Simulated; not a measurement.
# GaN: a normal mode against strain

Aim: map the energy of GaN (F-43m, No. 216; 2 atoms in the cell) over two coordinates, and find its wells, ridges and stiffness.

Computed with an electronic-structure code (DFT PBE, scalar-relativistic, plane waves, PAW, unless a step's input says otherwise).

9 further runs of the same task are left out: 9 set aside as unsound or not needed.

### Step 1. The structure to begin with

The structure is cubic, space group F-43m (No. 216). The conventional cell has a = 4.548 Å, b = 4.548 Å, c = 4.548 Å, α = 90.00°, β = 90.00°, γ = 90.00°. Ga (site symmetry -43m) is surrounded by 4 N at 1.97 Å. N (site symmetry -43m) has 4 Ga at 1.97 Å as nearest neighbours.

Coordinates:

```cif
data_structure
_symmetry_space_group_name_H-M 'P 1'
_symmetry_Int_Tables_number 1
_cell_length_a 3.2161
_cell_length_b 3.2161
_cell_length_c 3.2161
_cell_angle_alpha 60.000
_cell_angle_beta 60.000
_cell_angle_gamma 60.000
_cell_volume 23.52
loop_
_atom_site_label
_atom_site_type_symbol
_atom_site_fract_x
_atom_site_fract_y
_atom_site_fract_z
_atom_site_occupancy
Ga1 Ga 0.00000 0.00000 0.00000 1
N1 N 0.75000 0.75000 0.75000 1
```

It goes back to an entry of the Materials Project.

It is the result of an earlier relaxation at this level (volume 11.76 Å³/atom; gap on the mesh: 1.54 eV).

### Step 2. Plan of the scan

The energy is mapped over a normal mode and a strain (zone-centre modes of the cell shown).

The axes are (1) amplitude of mode 4 (517 cm⁻¹), largest displacement in the unstrained cell: 11 values from −0.135 Å; (2) normal strain along x: 7 values from −7.00 %.

Nothing else is relaxed (the pattern is fixed in fractional coordinates). Energies count from the relaxed high-symmetry cell. Points are written as (first, second).

The modes come from a phonon run on the reference cell, made beforehand.

Displacement patterns for an amplitude of 1 (Å):

```tsv
atom	x1	y1	z1
Ga1	-0.201	0.000	0.000
N2	1.000	0.000	0.000
```

Below, 8 of the grid's runs; all are launched alike.

### Step 3. Point (−0.027 Å, −7.00 %)

The input, input.yaml:

```yaml
crystal:
  lattice:
    - [0.0, 2.2741461228, 2.2741461228]
    - [2.1149558942, 0.0, 2.2741461228]
    - [2.1149558942, 2.2741461228, 0.0]
  atoms:
    - { symbol: Ga, position: [-0.0011925716, 0.0011925716, 0.0011925716] }
    - { symbol: "N", position: [0.755936294, 0.744063706, 0.744063706] }
basis:
  ecutwfc: 520.0
kpoints:
  mp_grid: { grid: [10, 10, 10] }
hamiltonian:
  xc: pbe
scf:
  occupations: { method: gaussian, width: 0.05 }
output:
  forces: true
  stress: true
  eigenvalues: true
```

On the command line:

```bash
dft run input.yaml --threads 1 --pin off --max-ram 2048MiB --backend cpu --events-out ev --progress --plain --runs-dir out
```

What it wrote, cut to the lines that bear on the results:

```text
Warning: RAYON_NUM_THREADS=1 ignored (pool sized by the plan → 1); use --threads N
[...]
Pseudopotentials: kind: paw
Pseudopotential: Ga, paw, valence charge 13, recommended cutoff 420 eV (normal), Ga.paw
Pseudopotential: N, paw, valence charge 5, recommended cutoff 420 eV (normal), N.paw
Functional definition: PBE
[...]
Crystal: 2 atoms, lattice volume = 21.876 Å³
Basis set: ecut = 520 eV, 583 PW (Γ), exchange–correlation on 48×48×48 points (8 copies of the dense FFT grid, shifted against one another)
Bands: 13, of which v1, the nominal top of the filled ones, is band 9 counted from 1 (8 counted from 0)
Symmetry: 4 space group operations
Space group: Imm2 (ITA 44), of the structure as read, at distance tolerance 2.8e-5 Å
k-points: 171 of 1000 (time reversal used)
[...]
SCF iter   1: F=—  HF=-4167.813790 eV  |F-HF|=—  |Δ(HF+E_count)|=         —  Δρ=1.26e-3  dr2=1.16e-4  ethr=1.77e-3  ⟨swp⟩=5.0  Hψ=12123  notcnv=0
[...]
SCF iter   6: F=-4167.814114 eV  HF=-4167.814114 eV  |F-HF|=3.66e-10  |Δ(HF+E_count)|=   6.95e-9  Δρ=2.19e-6  dr2=5.66e-10  ethr=2.42e-10  ⟨swp⟩=2.1  Hψ=7592  notcnv=0
[...]
SCF converged after 6 iterations
Free energy (F): -4167.814114 eV
[...]
E sigma→0 (E₀):  -4167.814114 eV
Fermi energy:    11.452480 eV
[...]
--- Forces (eV/Å), atoms counted from 1 ---
  atom   1  Ga    -0.39344323     0.00000000     0.00000000
  atom   2  N      0.39344324    -0.00000000     0.00000000
[...]
--- Stress (GPa, compression-positive) ---
       18.764756       0.000000      -0.000000
        0.000000      12.078155      -2.385699
       -0.000000      -2.385699      12.078155
  P = ⅓ Tr σ = 14.3070 GPa (143.070 kbar)
--- Band table (eV; the first three rows and the last of 171) ---
  k-point 0: bands = ["-5.9653", "-3.2303", "-3.2091", "-3.1415", "-2.8418", "-2.8318", "10.1867", "10.3120", "10.5533", "12.3517", "20.8622", "21.0064", "21.1129"]
[...]
```

Run time: 6.3 s. Hardware: 1 thread of Arm Neoverse V1, shared host; peak memory 0.35 GiB.

That is 101 meV from the zero.

### Step 4. Point (−0.027 Å, −2.33 %)

Edit input.yaml of step 3 so:

```diff
@@ -3,4 +3,4 @@
     - [0.0, 2.2741461228, 2.2741461228]
-    - [2.1149558942, 0.0, 2.2741461228]
-    - [2.1149558942, 2.2741461228, 0.0]
+    - [2.2211585181, 0.0, 2.2741461228]
+    - [2.2211585181, 2.2741461228, 0.0]
   atoms:
```

On the command line:

```bash
dft run input.yaml --threads 1 --pin off --max-ram 2048MiB --backend cpu --events-out ev --progress --plain --runs-dir out
```

What it wrote, cut to the lines that bear on the results:

```text
[...]
SCF converged after 6 iterations
Free energy (F): -4167.898623 eV
[...]
E sigma→0 (E₀):  -4167.898623 eV
Fermi energy:    10.473952 eV
[...]
--- Forces (eV/Å), atoms counted from 1 ---
  atom   1  Ga    -0.38128134     0.00000000     0.00000000
  atom   2  N      0.38128292    -0.00000000     0.00000000
[...]
--- Stress (GPa, compression-positive) ---
        6.035068       0.000000      -0.000000
        0.000000       3.491198      -1.846614
       -0.000000      -1.846614       3.491198
  P = ⅓ Tr σ = 4.3392 GPa (43.392 kbar)
--- Band table (eV; the first three rows and the last of 171) ---
  k-point 0: bands = ["-6.3090", "-3.9158", "-3.8964", "-3.8791", "-3.5859", "-3.5853", "9.4894", "9.6171", "9.6632", "11.2847", "19.8403", "19.8574", "19.9629"]
[...]
```

Wall time 6.5 s (1 thread of Arm Neoverse V1, shared host); peak memory 0.36 GiB.

That is 16 meV from the zero.

### Step 5. Grid point (−0.027 Å, 7.00 %)

Edit input.yaml of step 4 so:

```diff
@@ -3,4 +3,4 @@
     - [0.0, 2.2741461228, 2.2741461228]
-    - [2.2211585181, 0.0, 2.2741461228]
-    - [2.2211585181, 2.2741461228, 0.0]
+    - [2.4333363514, 0.0, 2.2741461228]
+    - [2.4333363514, 2.2741461228, 0.0]
   atoms:
```

On the command line:

```bash
dft run input.yaml --threads 1 --pin off --max-ram 2048MiB --backend cpu --events-out ev --progress --plain --runs-dir out
```

What it wrote, cut to the lines that bear on the results:

```text
Warning: RAYON_NUM_THREADS=1 ignored (pool sized by the plan → 1); use --threads N
[...]
[... 4 set-up lines as earlier in the session ...]
[...]
Crystal: 2 atoms, lattice volume = 25.169 Å³
Basis set: ecut = 520 eV, 673 PW (Γ), exchange–correlation on 48×50×50 points (8 copies of the dense FFT grid, shifted against one another)
Bands: 13, of which v1, the nominal top of the filled ones, is band 9 counted from 1 (8 counted from 0)
[... 1 set-up line as earlier in the session ...]
Space group: Imm2 (ITA 44), of the structure as read, at distance tolerance 2.9e-5 Å
k-points: 171 of 1000 (time reversal used)
[...]
SCF iter   1: F=—  HF=-4167.821516 eV  |F-HF|=—  |Δ(HF+E_count)|=         —  Δρ=9.80e-4  dr2=1.18e-4  ethr=1.77e-3  ⟨swp⟩=5.1  Hψ=12129  notcnv=0
[...]
SCF iter   6: F=-4167.821870 eV  HF=-4167.821870 eV  |F-HF|=2.06e-10  |Δ(HF+E_count)|=   4.45e-9  Δρ=2.24e-6  dr2=3.57e-10  ethr=9.24e-11  ⟨swp⟩=2.0  Hψ=7695  notcnv=0
[...]
SCF converged after 6 iterations
Free energy (F): -4167.821870 eV
[...]
E sigma→0 (E₀):  -4167.821870 eV
Fermi energy:    8.908312 eV
[...]
--- Forces (eV/Å), atoms counted from 1 ---
  atom   1  Ga    -0.32536887     0.00000000     0.00000000
  atom   2  N      0.32537015    -0.00000000     0.00000000
[...]
--- Stress (GPa, compression-positive) ---
      -16.573247       0.000000      -0.000000
        0.000000      -6.861193      -0.917066
       -0.000000      -0.917066      -6.861193
  P = ⅓ Tr σ = -10.0985 GPa (-100.985 kbar)
--- Band table (eV; the first three rows and the last of 171) ---
  k-point 0: bands = ["-6.8901", "-5.2151", "-5.1608", "-5.1466", "-4.9492", "-4.9420", "8.0549", "8.3179", "8.4495", "9.3672", "17.9144", "18.0167", "18.1407"]
[...]
```

Run time: 6.7 s. Hardware: 1 thread of Arm Neoverse V1, shared host; peak memory 0.36 GiB.

Energy on the map's scale: 93 meV.

### Step 6. The run at (−0.108 Å, −7.00 %)

The input, input.yaml:

```yaml
crystal:
  lattice:
    - [0.0, 2.2741461228, 2.2741461228]
    - [2.1149558942, 0.0, 2.2741461228]
    - [2.1149558942, 2.2741461228, 0.0]
  atoms:
    - { symbol: Ga, position: [-0.0047702864, 0.0047702864, 0.0047702864] }
    - { symbol: "N", position: [0.773745176, 0.726254824, 0.726254824] }
basis:
  ecutwfc: 520.0
kpoints:
  mp_grid: { grid: [10, 10, 10] }
hamiltonian:
  xc: pbe
scf:
  occupations: { method: gaussian, width: 0.05 }
output:
  forces: true
  stress: true
  eigenvalues: true
```

On the command line:

```bash
dft run input.yaml --threads 1 --pin off --max-ram 2048MiB --backend cpu --events-out ev --progress --plain --runs-dir out
```

What it wrote, cut to the lines that bear on the results:

```text
[...]
SCF converged after 6 iterations
Free energy (F): -4167.726045 eV
[...]
E sigma→0 (E₀):  -4167.726045 eV
Fermi energy:    11.470677 eV
[...]
--- Forces (eV/Å), atoms counted from 1 ---
  atom   1  Ga    -1.54161485     0.00000000    -0.00000000
  atom   2  N      1.54161040    -0.00000000     0.00000000
[...]
--- Stress (GPa, compression-positive) ---
       18.329677       0.000000      -0.000000
        0.000000      14.233660      -9.574157
       -0.000000      -9.574157      14.233660
  P = ⅓ Tr σ = 15.5990 GPa (155.990 kbar)
--- Band table (eV; the first three rows and the last of 171) ---
  k-point 0: bands = ["-6.0101", "-3.2867", "-3.2036", "-3.1346", "-2.8669", "-2.8622", "9.9555", "10.4552", "10.5811", "12.3602", "20.8720", "20.9206", "21.3410"]
[...]
```

Wall time 5.6 s (1 thread of Arm Neoverse V1, shared host); peak memory 0.35 GiB.

That is 189 meV from the zero.

### Step 7. The run at (−0.108 Å, −2.33 %)

Edit input.yaml of step 6 so:

```diff
@@ -3,4 +3,4 @@
     - [0.0, 2.2741461228, 2.2741461228]
-    - [2.1149558942, 0.0, 2.2741461228]
-    - [2.1149558942, 2.2741461228, 0.0]
+    - [2.2211585181, 0.0, 2.2741461228]
+    - [2.2211585181, 2.2741461228, 0.0]
   atoms:
```

On the command line:

```bash
dft run input.yaml --threads 1 --pin off --max-ram 2048MiB --backend cpu --events-out ev --progress --plain --runs-dir out
```

What it wrote, cut to the lines that bear on the results:

```text
Warning: RAYON_NUM_THREADS=1 ignored (pool sized by the plan → 1); use --threads N
[...]
[... 4 set-up lines as earlier in the session ...]
[...]
Crystal: 2 atoms, lattice volume = 22.975 Å³
Basis set: ecut = 520 eV, 609 PW (Γ), exchange–correlation on 48×48×48 points (8 copies of the dense FFT grid, shifted against one another)
Bands: 13, of which v1, the nominal top of the filled ones, is band 9 counted from 1 (8 counted from 0)
[... 2 set-up lines as earlier in the session ...]
k-points: 171 of 1000 (time reversal used)
[...]
SCF iter   1: F=—  HF=-4167.808648 eV  |F-HF|=—  |Δ(HF+E_count)|=         —  Δρ=1.07e-3  dr2=6.31e-5  ethr=1.77e-3  ⟨swp⟩=5.0  Hψ=12276  notcnv=0
[...]
SCF iter   6: F=-4167.808970 eV  HF=-4167.808970 eV  |F-HF|=1.53e-9  |Δ(HF+E_count)|=   1.26e-8  Δρ=4.48e-6  dr2=2.46e-9  ethr=4.42e-10  ⟨swp⟩=2.8  Hψ=7687  notcnv=0
[...]
SCF converged after 6 iterations
Free energy (F): -4167.808970 eV
[...]
E sigma→0 (E₀):  -4167.808970 eV
Fermi energy:    10.525260 eV
[...]
--- Forces (eV/Å), atoms counted from 1 ---
  atom   1  Ga    -1.49463822     0.00000000    -0.00000000
  atom   2  N      1.49464078    -0.00000000     0.00000000
[...]
--- Stress (GPa, compression-positive) ---
        6.013831       0.000000      -0.000000
        0.000000       5.579051      -7.452233
       -0.000000      -7.452233       5.579051
  P = ⅓ Tr σ = 5.7240 GPa (57.240 kbar)
--- Band table (eV; the first three rows and the last of 171) ---
  k-point 0: bands = ["-6.3625", "-3.9726", "-3.8961", "-3.8664", "-3.6179", "-3.6104", "9.2517", "9.7012", "9.7603", "11.2902", "19.7798", "19.8419", "20.1962"]
[...]
```

It took 5.8 s on 1 thread of Arm Neoverse V1, shared host; peak memory 0.36 GiB.

Energy on the map's scale: 106 meV.

### Step 8. Grid point (−0.108 Å, 7.00 %)

Edit input.yaml of step 7 so:

```diff
@@ -3,4 +3,4 @@
     - [0.0, 2.2741461228, 2.2741461228]
-    - [2.2211585181, 0.0, 2.2741461228]
-    - [2.2211585181, 2.2741461228, 0.0]
+    - [2.4333363514, 0.0, 2.2741461228]
+    - [2.4333363514, 2.2741461228, 0.0]
   atoms:
```

On the command line:

```bash
dft run input.yaml --threads 1 --pin off --max-ram 2048MiB --backend cpu --events-out ev --progress --plain --runs-dir out
```

What it wrote, cut to the lines that bear on the results:

```text
Warning: RAYON_NUM_THREADS=1 ignored (pool sized by the plan → 1); use --threads N
[...]
[... 4 set-up lines as earlier in the session ...]
[...]
Crystal: 2 atoms, lattice volume = 25.169 Å³
Basis set: ecut = 520 eV, 673 PW (Γ), exchange–correlation on 48×50×50 points (8 copies of the dense FFT grid, shifted against one another)
Bands: 13, of which v1, the nominal top of the filled ones, is band 9 counted from 1 (8 counted from 0)
[... 2 set-up lines as earlier in the session ...]
k-points: 171 of 1000 (time reversal used)
[...]
SCF iter   1: F=—  HF=-4167.737530 eV  |F-HF|=—  |Δ(HF+E_count)|=         —  Δρ=1.06e-3  dr2=9.68e-5  ethr=1.77e-3  ⟨swp⟩=5.1  Hψ=12198  notcnv=0
[...]
SCF iter   6: F=-4167.737953 eV  HF=-4167.737953 eV  |F-HF|=1.26e-10  |Δ(HF+E_count)|=   1.29e-8  Δρ=2.33e-6  dr2=5.17e-10  ethr=3.65e-10  ⟨swp⟩=2.0  Hψ=7979  notcnv=0
[...]
SCF converged after 6 iterations
Free energy (F): -4167.737953 eV
[...]
E sigma→0 (E₀):  -4167.737953 eV
Fermi energy:    8.979629 eV
[...]
--- Forces (eV/Å), atoms counted from 1 ---
  atom   1  Ga    -1.27851885     0.00000000     0.00000000
  atom   2  N      1.27852207    -0.00000000     0.00000000
[...]
--- Stress (GPa, compression-positive) ---
      -15.709111       0.000000      -0.000000
        0.000000      -5.043859      -3.792489
       -0.000000      -3.792489      -5.043859
  P = ⅓ Tr σ = -8.5989 GPa (-85.989 kbar)
--- Band table (eV; the first three rows and the last of 171) ---
  k-point 0: bands = ["-6.9659", "-5.2130", "-5.1840", "-5.1559", "-4.9770", "-4.9701", "8.0674", "8.1092", "8.5892", "9.3700", "17.8550", "18.1152", "18.2582"]
[...]
```

Run time: 6.5 s. Hardware: 1 thread of Arm Neoverse V1, shared host; peak memory 0.36 GiB.

Energy on the map's scale: 177 meV.

### Step 9. Grid point (−0.027 Å, 0.00 %)

The input, input.yaml:

```yaml
crystal:
  lattice:
    - [0.0, 2.2741461228, 2.2741461228]
    - [2.2741461228, 0.0, 2.2741461228]
    - [2.2741461228, 2.2741461228, 0.0]
  atoms:
    - { symbol: Ga, position: [-0.0011925716, 0.0011925716, 0.0011925716] }
    - { symbol: "N", position: [0.755936294, 0.744063706, 0.744063706] }
basis:
  ecutwfc: 520.0
kpoints:
  mp_grid: { grid: [10, 10, 10] }
hamiltonian:
  xc: pbe
scf:
  occupations: { method: gaussian, width: 0.05 }
output:
  forces: true
  stress: true
  eigenvalues: true
```

On the command line:

```bash
dft run input.yaml --threads 1 --pin off --max-ram 2048MiB --backend cpu --events-out ev --progress --plain --runs-dir out
```

What it wrote, cut to the lines that bear on the results:

```text
[...]
SCF converged after 6 iterations
Free energy (F): -4167.908914 eV
[...]
E sigma→0 (E₀):  -4167.908914 eV
Fermi energy:    10.041179 eV
[...]
--- Forces (eV/Å), atoms counted from 1 ---
  atom   1  Ga    -0.37109121     0.00000000    -0.00000000
  atom   2  N      0.37109262    -0.00000000     0.00000000
[...]
--- Stress (GPa, compression-positive) ---
        0.020176       0.000000      -0.000000
        0.000000       0.143437      -1.595310
       -0.000000      -1.595310       0.143437
  P = ⅓ Tr σ = 0.1023 GPa (1.023 kbar)
--- Band table (eV; the first three rows and the last of 171) ---
  k-point 0: bands = ["-6.4663", "-4.2407", "-4.2285", "-4.2224", "-3.9414", "-3.9408", "9.1706", "9.2413", "9.2995", "10.7829", "19.3319", "19.3786", "19.4368"]
[...]
```

It took 5.9 s on 1 thread of Arm Neoverse V1, shared host; peak memory 0.36 GiB.

On the map this point reads 6 meV.

### Step 10. Point (0.000 Å, 2.33 %)

The input, input.yaml:

```yaml
crystal:
  lattice:
    - [0.0, 2.2741461228, 2.2741461228]
    - [2.3271337275, 0.0, 2.2741461228]
    - [2.3271337275, 2.2741461228, 0.0]
  atoms:
    - { symbol: Ga, position: [0.0, 0.0, 0.0] }
    - { symbol: "N", position: [0.75, 0.75, 0.75] }
basis:
  ecutwfc: 520.0
kpoints:
  mp_grid: { grid: [10, 10, 10] }
hamiltonian:
  xc: pbe
scf:
  occupations: { method: gaussian, width: 0.05 }
output:
  forces: true
  stress: true
  eigenvalues: true
```

On the command line:

```bash
dft run input.yaml --threads 1 --pin off --max-ram 2048MiB --backend cpu --events-out ev --progress --plain --runs-dir out
```

What it wrote, cut to the lines that bear on the results:

```text
[...]
SCF converged after 6 iterations
Free energy (F): -4167.904977 eV
[...]
E sigma→0 (E₀):  -4167.904977 eV
Fermi energy:    9.618588 eV
[...]
--- Forces (eV/Å), atoms counted from 1 ---
  atom   1  Ga     0.00000000     0.00000000    -0.00000000
  atom   2  N      0.00000000     0.00000000     0.00000000
[...]
--- Stress (GPa, compression-positive) ---
       -5.786377       0.000000       0.000000
        0.000000      -2.793272       0.000000
        0.000000       0.000000      -2.793272
  P = ⅓ Tr σ = -3.7910 GPa (-37.910 kbar)
--- Band table (eV; the first three rows and the last of 102) ---
  k-point 0: bands = ["-6.6108", "-4.5683", "-4.5452", "-4.5452", "-4.2841", "-4.2832", "8.8300", "8.9383", "8.9383", "10.2976", "18.8811", "18.8811", "18.9446"]
[...]
```

Run time: 4 s. Hardware: 1 thread of Arm Neoverse V1, shared host; peak memory 0.33 GiB.

Energy on the map's scale: 10 meV.

### Step 11. The map

42 points were computed, 35 more follow by symmetry. Energies in meV, from the relaxed high-symmetry cell:

```
normal strain along x (%) ↓, amplitude of mode 4 (517 cm⁻¹), largest displacement in the unstrained cell (Å) →  −0.135  −0.108  −0.081  −0.054  −0.027  0.000  0.027  0.054  0.081  0.108  0.135
                                                                                                          7.00     227     177     138     110      93     87     93    110    138    177    227
                                                                                                          4.67     183     132      92      63      45     39     45     63     92    132    183
                                                                                                          2.33     156     104      63      34      16     10     16     34     63    104    156
                                                                                                          0.00     148      95      54      24       6      0      6     24     54     95    148
                                                                                                         −2.33     159     106      64      34      16     10     16     34     64    106    159
                                                                                                         −4.67     190     137      96      66      48     42     48     66     96    137    190
                                                                                                         −7.00     241     189     148     119     101     95    101    119    148    189    241
```

On the same grid, largest force on an atom (eV/Å):

| normal strain along x (%) ↓, amplitude of mode 4 (517 cm⁻¹), largest displacement in the unstrained cell (Å) → | −0.135 | −0.108 | −0.081 | −0.054 | −0.027 | 0.000 | 0.027 | 0.054 | 0.081 | 0.108 | 0.135 |
| --- | --- | --- | --- | --- | --- | --- | --- | --- | --- | --- | --- |
| 7.00 | 1.58 | 1.28 | 0.97 | 0.65 | 0.33 | 0.00 | 0.33 | 0.65 | 0.97 | 1.28 | 1.58 |
| 4.67 | 1.66 | 1.35 | 1.02 | 0.68 | 0.34 | 0.00 | 0.34 | 0.68 | 1.02 | 1.35 | 1.66 |
| 2.33 | 1.74 | 1.41 | 1.06 | 0.71 | 0.36 | 0.00 | 0.36 | 0.71 | 1.06 | 1.41 | 1.74 |
| 0.00 | 1.80 | 1.46 | 1.10 | 0.74 | 0.37 | 0.00 | 0.37 | 0.74 | 1.10 | 1.46 | 1.80 |
| −2.33 | 1.85 | 1.50 | 1.13 | 0.76 | 0.38 | 0.00 | 0.38 | 0.76 | 1.13 | 1.50 | 1.85 |
| −4.67 | 1.88 | 1.52 | 1.15 | 0.77 | 0.39 | 0.00 | 0.39 | 0.77 | 1.15 | 1.52 | 1.88 |
| −7.00 | 1.90 | 1.54 | 1.17 | 0.78 | 0.39 | 0.00 | 0.39 | 0.78 | 1.17 | 1.54 | 1.90 |

### Step 12. What came out

| quantity | value |
| --- | --- |
| lowest point | (0.000 Å, 0.00 %), 0 meV |
| highest computed point | (−0.135 Å, −7.00 %), 241 meV above the lowest |
| largest force on an atom (eV/Å) | 0.00 at (0.000 Å, −7.00 %) to 1.90 at (−0.135 Å, −7.00 %); 0.00 at the lowest point |
| time for all points | 4.3 min on 1 thread, shared host |

What this shows: The lowest computed point is at (0.000 Å, 0.00 %), which is the relaxed high-symmetry cell itself. The grid shows no other well, apart from its symmetry copies. The highest computed point, (−0.135 Å, −7.00 %), lies 241 meV above the lowest. Round the minimum the two coordinates are nearly uncoupled.
